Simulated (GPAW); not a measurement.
Runs of GPAW 26.7.0 on FeO. It takes space group P4_2/mmc (No. 131, tetragonal). The conventional cell has a = 3.046 Å, b = 3.046 Å, c = 5.464 Å, α = 90.00°, β = 90.00°, γ = 90.00°. Around Fe (site symmetry mmm) lie 4 O at 2.05 Å. O (site symmetry -4m2) has 4 Fe at 2.05 Å as nearest neighbours. The cell comes from a database or a generator and needn't be the stable form of this composition.

```tsv
task	level	potentials or basis	k mesh	cutoff (eV)	maxiter	band path	band points	convergence	mesh quality	gap on the mesh (eV)	pressure (GPa)	moment (μB)
band structure	r2SCAN	GPAW PAW data sets (gpaw-data 1.2.1), pw	6 × 6 × 3	800	150	GXMGZRAZ,XR,MA	100	-	coarse	-	(a)	8.01
single point	LDA	the program's PAW data sets (release 1.2.1) made for this functional, pw	7 × 7 × 4	600	120	-	-	default	not flagged	none	-29.3	6.53
band structure	LDA	the program's PAW data sets (release 1.2.1) made for this functional, pw	6 × 6 × 3	800	150	GXMGZRAZ,XR,MA	100	-	coarse	-	-24.8	6.70
single point	PBEsol	PAW data sets generated in the run's folder for this functional, pw	9 × 9 × 5	800	150	-	-	-	not flagged	none	(b)	7.44
band structure	PBEsol	PAW data sets generated in the run's folder for this functional, pw	6 × 6 × 3	800	150	GXMGZRAZ,XR,MA	100	-	coarse	-	(c)	7.41
```

Alike in all rows: spin collinear, ferromagnetic start; cell as given; smearing fermi-dirac 0.05 eV.

Question: Fill in the values left out.

Answer: (a) -9.1; (b) -14.6; (c) -14.7.

Caveats: some runs use coarse meshes; semilocal functionals often make such compounds metallic where correlation or magnetic order opens a gap, which also shifts bond lengths; only a ferromagnetic start was run, and an antiferromagnetic order may lie lower in energy; the PAW data sets were made with another functional, which shifts forces and pressure a little (some runs); the cutoff is short for stress and forces, so pressures can be off by a GPa or more (some runs); the pressure on the cell as given is tens of GPa (some runs).

A k mesh can miss the band edges.

A gap of «none» marks a metal or a gap under the smearing width.

Not every run made on this cell is shown here.

Wall times with 4 atoms in the input: LDA single point, 1.8 min; LDA band structure, 4.4 min; PBEsol band structure, 4.5 min; PBEsol single point, 6.3 min; r2SCAN band structure, 13 min. They ran on one thread of Arm Neoverse V1 or Arm Neoverse V2. The times give a sense of scale, and aren't a controlled comparison. The hosts were shared with other jobs, which can slow a run.
